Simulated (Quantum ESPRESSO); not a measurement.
# BaC2 (I4/mmm) in Quantum ESPRESSO: further runs

Runs on BaC2. Level: LDA. Tasks: dielectric tensor.

Program: Quantum ESPRESSO 7.5. These are calculated values, not measurements. Logs are shortened: lines on timing, memory, paths and dates and some standing lists are left out, and cuts for length are marked.

## 1. The structure

The structure is tetragonal, space group I4/mmm (No. 139). Conventional cell: a = 4.407 Å, b = 4.407 Å, c = 7.269 Å, α = 90.00°, β = 90.00°, γ = 90.00°. Around Ba (site symmetry 4/mmm) lie 10 C at 3.00 to 3.18 Å. Around C (site symmetry 4mm) lie 1 C at 1.26 Å.

The cell comes from a database or a generator and needn't be the stable form of this composition.

## 2. Dielectric tensor, LDA

Input file pw.in:

```
&CONTROL
  calculation = 'scf'
  prefix = 'pwscf'
  outdir = './tmp'
  pseudo_dir = './pseudo'
  tprnfor = .true.
  tstress = .true.
  disk_io = 'low'
/
&SYSTEM
  ibrav = 0
  celldm(1) = 8
  nat = 3
  ntyp = 2
  ecutwfc = 45
  ecutrho = 360
  nbnd = 15
  occupations = 'smearing'
  smearing = 'fd'
  degauss = 0.00367493
/
&ELECTRONS
  conv_thr = 6d-10
  electron_maxstep = 120
  mixing_beta = 0.5
/
ATOMIC_SPECIES
Ba   137.3270 ba_lda_v1.uspp.F.UPF
C     12.0110 c_lda_v1.2.uspp.F.UPF
CELL_PARAMETERS alat
 -0.5205063999827   0.5205063999827   0.8585245464837
  0.5205063999827  -0.5205063999827   0.8585245464837
  0.5205063999827   0.5205063999827  -0.8585245464837
ATOMIC_POSITIONS crystal
Ba     0.0000000000    0.0000000000    0.0000000000
C      0.4129920000    0.4129920000    0.0000000000
C      0.5870080000    0.5870080000    0.0000000000
K_POINTS automatic
4 4 4 1 1 1
```

Input file gamma.in:

```
&CONTROL
  calculation = 'bands'
  prefix = 'pwscf'
  outdir = './tmp'
  pseudo_dir = './pseudo'
  disk_io = 'low'
  verbosity = 'high'
/
&SYSTEM
  ibrav = 0
  celldm(1) = 8
  nat = 3
  ntyp = 2
  ecutwfc = 45
  ecutrho = 360
  nbnd = 15
  occupations = 'smearing'
  smearing = 'fd'
  degauss = 0.00367493
/
&ELECTRONS
  conv_thr = 1d-08
  electron_maxstep = 120
  mixing_beta = 0.5
  diago_full_acc = .true.
  startingwfc = 'random'
/
ATOMIC_SPECIES
Ba   137.3270 ba_lda_v1.uspp.F.UPF
C     12.0110 c_lda_v1.2.uspp.F.UPF
CELL_PARAMETERS alat
 -0.5205063999827   0.5205063999827   0.8585245464837
  0.5205063999827  -0.5205063999827   0.8585245464837
  0.5205063999827   0.5205063999827  -0.8585245464837
ATOMIC_POSITIONS crystal
Ba     0.0000000000    0.0000000000    0.0000000000
C      0.4129920000    0.4129920000    0.0000000000
C      0.5870080000    0.5870080000    0.0000000000
K_POINTS crystal
1
0.0 0.0 0.0 1
```

Input file scf2.in:

```
&CONTROL
  calculation = 'scf'
  prefix = 'pwscf'
  outdir = './tmp'
  pseudo_dir = './pseudo'
  tprnfor = .true.
  tstress = .true.
  disk_io = 'low'
/
&SYSTEM
  ibrav = 0
  celldm(1) = 8
  nat = 3
  ntyp = 2
  ecutwfc = 45
  ecutrho = 360
  nbnd = 15
  occupations = 'fixed'
/
&ELECTRONS
  conv_thr = 1d-13
  electron_maxstep = 120
  mixing_beta = 0.5
  startingpot = 'file'
/
ATOMIC_SPECIES
Ba   137.3270 ba_lda_v1.uspp.F.UPF
C     12.0110 c_lda_v1.2.uspp.F.UPF
CELL_PARAMETERS alat
 -0.5205063999827   0.5205063999827   0.8585245464837
  0.5205063999827  -0.5205063999827   0.8585245464837
  0.5205063999827   0.5205063999827  -0.8585245464837
ATOMIC_POSITIONS crystal
Ba     0.0000000000    0.0000000000    0.0000000000
C      0.4129920000    0.4129920000    0.0000000000
C      0.5870080000    0.5870080000    0.0000000000
K_POINTS automatic
4 4 4 1 1 1
```

Input file ph.in:

```
dielectric of BaC2
&INPUTPH
  prefix = 'pwscf'
  outdir = './tmp'
  tr2_ph = 1d-18
  fildyn = 'dyn'
  niter_ph = 90
  alpha_mix(1) = 0.7
  epsil = .true.
  trans = .false.
  zeu = .true.
/
0.0000000000 0.0000000000 0.0000000000
```

Potentials or basis: GBRV 1.5 LDA.

Run with:

```
> OMP_NUM_THREADS=1 pw.x -in pw.in > pw.out
> OMP_NUM_THREADS=1 pw.x -in gamma.in > gamma.out
> OMP_NUM_THREADS=1 pw.x -in scf2.in > scf2.out
> OMP_NUM_THREADS=1 ph.x -in ph.in > ph.out
```

pw.out:

```text
This program is part of the open-source Quantum ESPRESSO suite
     for quantum simulation of materials; please cite
[... 9 lines left out ...]
     --------------------
     sticks:   dense  smooth     PW     G-vecs:    dense   smooth      PW
     Sum        2331    1165    339                54933    19469    3143

     Using Slab Decomposition

     bravais-lattice index     =            0
     lattice parameter (alat)  =       8.0000  a.u.
     unit-cell volume          =     476.3595 (a.u.)^3
     number of atoms/cell      =            3
     number of atomic types    =            2
     number of electrons       =        18.00
     number of Kohn-Sham states=           15
     kinetic-energy cutoff     =      45.0000  Ry
     charge density cutoff     =     360.0000  Ry
     scf convergence threshold =      6.0E-10
     mixing beta               =       0.5000
     number of iterations used =            8  plain     mixing
     Exchange-correlation= SLA  PZ   NOGX NOGC
                           (   1   1   0   0   0   0   0)

     celldm(1)=   8.000000  celldm(2)=   0.000000  celldm(3)=   0.000000
     celldm(4)=   0.000000  celldm(5)=   0.000000  celldm(6)=   0.000000

     crystal axes: (cart. coord. in units of alat)
               a(1) = (  -0.520506   0.520506   0.858525 )
               a(2) = (   0.520506  -0.520506   0.858525 )
               a(3) = (   0.520506   0.520506  -0.858525 )

     reciprocal axes: (cart. coord. in units 2 pi/alat)
               b(1) = ( -0.000000  0.960603  0.582395 )
               b(2) = (  0.960603 -0.000000  0.582395 )
               b(3) = (  0.960603  0.960603  0.000000 )

     PseudoPot. # 1 for Ba read from file:
     ba_lda_v1.uspp.F.UPF
     Pseudo is Ultrasoft + core correction, Zval = 10.0
     Generated by new atomic code, or converted to UPF format
     Using radial grid of  907 points,  7 beta functions with:
                l(1) =   0
                l(2) =   0
                l(3) =   1
                l(4) =   1
                l(5) =   2
                l(6) =   2
                l(7) =   3
     Q(r) pseudized with  6 coefficients,  rinner =    1.700   1.700   1.700
                                                       1.700   1.700   1.700
                                                       1.700

     PseudoPot. # 2 for C  read from file:
     c_lda_v1.2.uspp.F.UPF
     Pseudo is Ultrasoft + core correction, Zval =  4.0
     Generated by new atomic code, or converted to UPF format
     Using radial grid of  721 points,  4 beta functions with:
                l(1) =   0
                l(2) =   0
                l(3) =   1
                l(4) =   1
     Q(r) pseudized with  8 coefficients,  rinner =    1.100   1.100   1.100

     atomic species   valence    mass     pseudopotential
     Ba               10.00   137.32700     Ba( 1.00)
     C                 4.00    12.01100     C ( 1.00)

     16 Sym. Ops., with inversion, found

   Cartesian axes

     site n.     atom                  positions (alat units)
         1        Ba     tau(   1) = (   0.0000000   0.0000000   0.0000000  )
         2        C      tau(   2) = (  -0.0000000  -0.0000000   0.7091275  )
         3        C      tau(   3) = (   0.0000000   0.0000000   1.0079216  )

     number of k points=    11  Fermi-Dirac smearing, width (Ry)=  0.0037
                       cart. coord. in units 2pi/alat
        k(    1) = (   0.2401507   0.2401507   0.1455986), wk =   0.2500000
        k(    2) = (   0.4803015   0.4803015   0.1455986), wk =   0.1250000
        k(    3) = (   0.0000000   0.0000000   0.1455986), wk =   0.0625000
        k(    4) = (   0.4803015   0.2401507   0.2911973), wk =   0.2500000
        k(    5) = (   0.0000000  -0.2401507   0.2911973), wk =   0.2500000
        k(    6) = (  -0.0000000   0.4803015  -0.1455986), wk =   0.2500000
        k(    7) = (  -0.7204522  -0.2401507  -0.1455986), wk =   0.2500000
        k(    8) = (   0.0000000   0.2401507   0.0000000), wk =   0.1250000
        k(    9) = (   0.2401507   0.4803015   0.0000000), wk =   0.2500000
        k(   10) = (   0.0000000  -0.0000000   0.4367959), wk =   0.0625000
        k(   11) = (  -0.0000000   0.7204522   0.0000000), wk =   0.1250000

     Dense  grid:    54933 G-vectors     FFT dimensions: (  60,  60,  60)

     Smooth grid:    19469 G-vectors     FFT dimensions: (  40,  40,  40)

     Initial potential from superposition of free atoms

     starting charge      17.9872, renormalised to      18.0000

     negative rho (up, down):  9.811E-02 0.000E+00
     Starting wfcs are   21 randomized atomic wfcs

     Self-consistent Calculation

     iteration #  1     ecut=    45.00 Ry     beta= 0.50
     Davidson diagonalization with overlap
     ethr =  1.00E-02,  avg # of iterations =  2.0

     negative rho (up, down):  9.534E-02 0.000E+00

     total energy              =     -93.18873372 Ry
     estimated scf accuracy    <       0.66220696 Ry

     iteration #  2     ecut=    45.00 Ry     beta= 0.50
     Davidson diagonalization with overlap
     ethr =  3.68E-03,  avg # of iterations =  2.0

     negative rho (up, down):  9.419E-02 0.000E+00

     total energy              =     -93.34657438 Ry
     estimated scf accuracy    <       0.04183106 Ry

     iteration #  3     ecut=    45.00 Ry     beta= 0.50
     Davidson diagonalization with overlap
     ethr =  2.32E-04,  avg # of iterations =  3.8

     negative rho (up, down):  9.253E-02 0.000E+00

     total energy              =     -93.35161057 Ry
     estimated scf accuracy    <       0.00426045 Ry

     iteration #  4     ecut=    45.00 Ry     beta= 0.50
     Davidson diagonalization with overlap
     ethr =  2.37E-05,  avg # of iterations =  7.7

     negative rho (up, down):  9.222E-02 0.000E+00

     total energy              =     -93.35184863 Ry
     estimated scf accuracy    <       0.00016963 Ry

     iteration #  5     ecut=    45.00 Ry     beta= 0.50
     Davidson diagonalization with overlap
     ethr =  9.42E-07,  avg # of iterations =  5.2

     negative rho (up, down):  9.207E-02 0.000E+00

     total energy              =     -93.35189674 Ry
     estimated scf accuracy    <       0.00001894 Ry

     iteration #  6     ecut=    45.00 Ry     beta= 0.50
     Davidson diagonalization with overlap
     ethr =  1.05E-07,  avg # of iterations =  2.0

     negative rho (up, down):  9.204E-02 0.000E+00

     total energy              =     -93.35189999 Ry
     estimated scf accuracy    <       0.00000027 Ry

     iteration #  7     ecut=    45.00 Ry     beta= 0.50
     Davidson diagonalization with overlap
     ethr =  1.48E-09,  avg # of iterations =  2.3

     negative rho (up, down):  9.204E-02 0.000E+00

     total energy              =     -93.35190004 Ry
     estimated scf accuracy    <       0.00000002 Ry

     iteration #  8     ecut=    45.00 Ry     beta= 0.50
     Davidson diagonalization with overlap
     ethr =  9.29E-11,  avg # of iterations =  2.7

     negative rho (up, down):  9.204E-02 0.000E+00

     total energy              =     -93.35190004 Ry
     estimated scf accuracy    <          2.5E-09 Ry

     iteration #  9     ecut=    45.00 Ry     beta= 0.50
     Davidson diagonalization with overlap
     ethr =  1.39E-11,  avg # of iterations =  2.0

     negative rho (up, down):  9.204E-02 0.000E+00

     End of self-consistent calculation

          k = 0.2402 0.2402 0.1456 (  2431 PWs)   bands (ev):

   -21.5637  -7.9444  -6.7807  -6.6100  -6.2695   1.4569   2.5980   3.3844
     3.8030   6.9366   9.5942   9.7102  10.1919  10.7128  12.3354

          k = 0.4803 0.4803 0.1456 (  2440 PWs)   bands (ev):

   -21.5403  -7.5585  -7.0226  -6.9156  -6.6104   1.6015   3.1975   3.4044
     4.0408   6.3003   8.8143  10.8565  12.3786  12.5643  12.7904

          k = 0.0000 0.0000 0.1456 (  2415 PWs)   bands (ev):

   -21.5878  -7.5867  -6.6418  -6.6418  -6.5449   1.4913   3.4146   3.4948
     3.4948   7.9001   7.9360   7.9360   9.2343  10.3524  12.1444

          k = 0.4803 0.2402 0.2912 (  2426 PWs)   bands (ev):

   -21.5493  -7.9951  -6.7942  -6.6587  -6.3639   1.2288   2.8438   3.0089
     4.3669   7.9388   8.0700  10.7603  11.5686  11.9164  12.1717

          k = 0.0000-0.2402 0.2912 (  2425 PWs)   bands (ev):

   -21.5683  -7.9708  -6.6702  -6.6411  -6.2768   1.1519   2.8384   3.0741
     4.3093   8.3081   9.0113   9.1838  10.4450  11.2169  11.4098

          k =-0.0000 0.4803-0.1456 (  2426 PWs)   bands (ev):

   -21.5583  -8.1981  -6.6798  -6.6064  -6.0562   1.3164   2.3946   2.7719
     4.0645   8.4398   9.3212   9.9329  10.8522  11.4179  12.0958

          k =-0.7205-0.2402-0.1456 (  2426 PWs)   bands (ev):

   -21.5541  -7.9267  -6.8685  -6.7497  -6.2611   1.3860   2.6858   3.2155
     4.2309   8.2889   8.8632   9.5931  10.9016  11.6618  12.3848

          k = 0.0000 0.2402 0.0000 (  2439 PWs)   bands (ev):

   -21.5779  -7.9198  -6.6074  -6.5877  -6.2842   1.8866   2.5056   3.1398
     3.4295   7.5460   7.9641   9.0409  10.1624  11.2958  12.2848

          k = 0.2402 0.4803 0.0000 (  2433 PWs)   bands (ev):

   -21.5494  -7.9453  -6.7983  -6.6953  -6.4152   1.7652   2.7682   3.0637
     3.7437   6.6325  10.2923  10.5713  11.2226  11.4482  12.1436

          k = 0.0000-0.0000 0.4368 (  2406 PWs)   bands (ev):

   -21.5687  -7.5736  -6.8215  -6.7083  -6.7083   1.3886   3.3987   3.3987
     4.2751   7.1601  10.0327  10.0783  10.0783  10.7947  12.1077

          k =-0.0000 0.7205 0.0000 (  2421 PWs)   bands (ev):

   -21.5588  -7.9078  -6.8827  -6.6748  -6.3348   1.5755   2.8130   3.0642
     4.0856   8.0711   9.7062  10.4838  11.1046  11.3108  11.3961

     the Fermi energy is     5.3614 ev

!    total energy              =     -93.35190004 Ry
     estimated scf accuracy    <          2.7E-11 Ry
     smearing contrib. (-TS)   =      -0.00000000 Ry
     internal energy E=F+TS    =     -93.35190004 Ry

     The total energy is F=E-TS. E is the sum of the following terms:
     one-electron contribution =     -11.95404619 Ry
     hartree contribution      =      12.96105704 Ry
     xc contribution           =     -34.64028727 Ry
     ewald contribution        =     -59.71862362 Ry

     convergence has been achieved in   9 iterations

     negative rho (up, down):  9.204E-02 0.000E+00

     Forces acting on atoms (cartesian axes, Ry/au):

     atom    1 type  1   force =    -0.00000000   -0.00000000   -0.00000000
     atom    2 type  2   force =    -0.00000000    0.00000000    0.01808045
     atom    3 type  2   force =    -0.00000000   -0.00000000   -0.01808045

     Total force =     0.025570     Total SCF correction =     0.000002

     Computing stress (Cartesian axis) and pressure

     negative rho (up, down):  9.204E-02 0.000E+00
          total   stress  (Ry/bohr**3)                   (kbar)     P=      -39.24
  -0.00023069   0.00000000   0.00000000          -33.94        0.00        0.00
   0.00000000  -0.00023069   0.00000000            0.00      -33.94        0.00
  -0.00000000  -0.00000000  -0.00033881           -0.00       -0.00      -49.84

=------------------------------------------------------------------------------=
   JOB DONE.
=------------------------------------------------------------------------------=
```

Wall time 2.3 min (1 thread of Arm Neoverse V1, shared host); peak memory 0.39 GiB.

What came out:

```yaml
Free_energy: -1270.1173 eV
Pressure: -3.9 GPa
Largest_force: 0.465 eV/Å
Electronic_dielectric_tensor_diagonal: 3.37, 3.37, 3.83
Born_charges_mean_of_the_diagonal: Ba +2.50; C -1.25 e
```

Forces in eV/Å, atoms in the order of the input:
```
Ba   0.000  0.000  0.000
C    0.000  0.000  0.465
C    0.000  0.000 -0.465
```

Stress tensor (GPa, compression positive):
```
-3.39  0.00  0.00
 0.00 -3.39  0.00
 0.00  0.00 -4.98
```

Levels at points of the mesh, in eV from the valence-band top:
| k point | band 7 | band 8 | band 9 | band 10 | band 11 | band 12 |
| --- | --- | --- | --- | --- | --- | --- |
| (0.12, 0.12, 0.12) | -1.77 | -0.98 | -0.56 | 2.57 | 5.23 | 5.34 |

Electronic dielectric tensor:
```
3.37 0.00 0.00
0.00 3.37 0.00
0.00 0.00 3.83
```

Born effective charge tensors (e):
atom 1, Ba
```
2.53 0.00 0.00
0.00 2.53 0.00
0.00 0.00 2.43
```
atom 2, C
```
-1.27  0.00  0.00
 0.00 -1.27  0.00
 0.00  0.00 -1.21
```
atom 3, C
```
-1.27  0.00  0.00
 0.00 -1.27  0.00
 0.00  0.00 -1.21
```

Caveat: the cell is more than 3 GPa from zero pressure, which shifts response properties.

## 3. Dielectric tensor, LDA

Changes to pw.in since step 2:

```diff
@@ -38,2 +38,2 @@
 K_POINTS automatic
-4 4 4 1 1 1
+6 6 6 1 1 1
```

gamma.in is that of step 2.

Changes to scf2.in since step 2:

```diff
@@ -37,2 +37,2 @@
 K_POINTS automatic
-4 4 4 1 1 1
+6 6 6 1 1 1
```

ph.in is that of step 2.

Potentials or basis: GBRV 1.5 LDA.

Run with:

```
> OMP_NUM_THREADS=1 pw.x -in pw.in > pw.out
> OMP_NUM_THREADS=1 pw.x -in gamma.in > gamma.out
> OMP_NUM_THREADS=1 pw.x -in scf2.in > scf2.out
> OMP_NUM_THREADS=1 ph.x -in ph.in > ph.out
```

pw.out:

```text
This program is part of the open-source Quantum ESPRESSO suite
     for quantum simulation of materials; please cite
[... 9 lines left out ...]
     --------------------
     sticks:   dense  smooth     PW     G-vecs:    dense   smooth      PW
     Sum        2331    1165    357                54933    19469    3289

     Using Slab Decomposition

     bravais-lattice index     =            0
     lattice parameter (alat)  =       8.0000  a.u.
     unit-cell volume          =     476.3595 (a.u.)^3
     number of atoms/cell      =            3
     number of atomic types    =            2
     number of electrons       =        18.00
     number of Kohn-Sham states=           15
     kinetic-energy cutoff     =      45.0000  Ry
     charge density cutoff     =     360.0000  Ry
     scf convergence threshold =      6.0E-10
     mixing beta               =       0.5000
     number of iterations used =            8  plain     mixing
     Exchange-correlation= SLA  PZ   NOGX NOGC
                           (   1   1   0   0   0   0   0)

[... 233 lines left out ...]
          k = 0.0000 0.4803-0.1941 (  2431 PWs)   bands (ev):
[... 81 lines left out ...]
   -21.5615  -7.7375  -6.9252  -6.6989  -6.4977   1.5749   3.0814   3.2232
     4.1409   7.5243  10.3216  10.7383  10.7577  11.1210  11.3464

     the Fermi energy is     5.2704 ev

!    total energy              =     -93.35191034 Ry
     estimated scf accuracy    <          2.6E-11 Ry
     smearing contrib. (-TS)   =      -0.00000000 Ry
     internal energy E=F+TS    =     -93.35191034 Ry

     The total energy is F=E-TS. E is the sum of the following terms:
     one-electron contribution =     -11.95406635 Ry
     hartree contribution      =      12.96105400 Ry
     xc contribution           =     -34.64027437 Ry
     ewald contribution        =     -59.71862362 Ry

     convergence has been achieved in   9 iterations

     negative rho (up, down):  9.204E-02 0.000E+00

     Forces acting on atoms (cartesian axes, Ry/au):

     atom    1 type  1   force =     0.00000000    0.00000000    0.00000000
     atom    2 type  2   force =    -0.00000000   -0.00000000    0.01810338
     atom    3 type  2   force =    -0.00000000    0.00000000   -0.01810338

     Total force =     0.025602     Total SCF correction =     0.000008

     Computing stress (Cartesian axis) and pressure

     negative rho (up, down):  9.204E-02 0.000E+00
          total   stress  (Ry/bohr**3)                   (kbar)     P=      -39.24
  -0.00023080   0.00000000   0.00000000          -33.95        0.00        0.00
   0.00000000  -0.00023080   0.00000000            0.00      -33.95        0.00
   0.00000000   0.00000000  -0.00033862            0.00        0.00      -49.81

=------------------------------------------------------------------------------=
   JOB DONE.
=------------------------------------------------------------------------------=
```

gamma.out:

```text
This program is part of the open-source Quantum ESPRESSO suite
     for quantum simulation of materials; please cite
         "P. Giannozzi et al., J. Phys.:Condens. Matter 21 395502 (2009);
         "P. Giannozzi et al., J. Phys.:Condens. Matter 29 465901 (2017);
         "P. Giannozzi et al., J. Chem. Phys. 152 154105 (2020);
     in publications or presentations arising from this work. More details at

[... 270 lines left out ...]

          k = 0.0000 0.0000 0.0000 (  2423 PWs)   bands (ev):

   -21.5917  -7.5487  -6.6277  -6.6277  -6.5483   2.0211   2.6713   3.5339
     3.5339   7.5856   7.5856   8.1167   9.0632  10.2753  11.8303

=------------------------------------------------------------------------------=
   JOB DONE.
=------------------------------------------------------------------------------=
```

Wall time 4.5 min (1 thread of Arm Neoverse V1, shared host); peak memory 0.41 GiB.

Results:

```yaml
Free_energy: -1270.1174 eV
Pressure: -3.9 GPa
Largest_force: 0.465 eV/Å
Electronic_dielectric_tensor_diagonal: 3.36, 3.36, 3.85
Born_charges_mean_of_the_diagonal: Ba +2.50; C -1.25 e
```

Forces in eV/Å, atoms in the order of the input:
```
Ba   0.000  0.000  0.000
C    0.000  0.000  0.465
C    0.000  0.000 -0.465
```

Levels at points of the mesh, in eV from the valence-band top:
```tsv
k point	band 5	band 6	band 7	band 8	band 9	band 10	band 11	band 12	band 13	band 14
(0.08, 0.08, 0.08)	-10.68	-2.73	-1.67	-0.92	-0.89	2.79	4.23	4.51	5.40	7.01
```

Electronic dielectric tensor:
```
3.36 0.00 0.00
0.00 3.36 0.00
0.00 0.00 3.85
```

Born effective charge tensors (e):
atom 1, Ba
```
2.53 0.00 0.00
0.00 2.53 0.00
0.00 0.00 2.44
```
atom 2, C
```
-1.26  0.00  0.00
 0.00 -1.26  0.00
 0.00  0.00 -1.22
```
atom 3, C
```
-1.26  0.00  0.00
 0.00 -1.26  0.00
 0.00  0.00 -1.22
```

Caveat: the cell is more than 3 GPa from zero pressure, which shifts response properties.
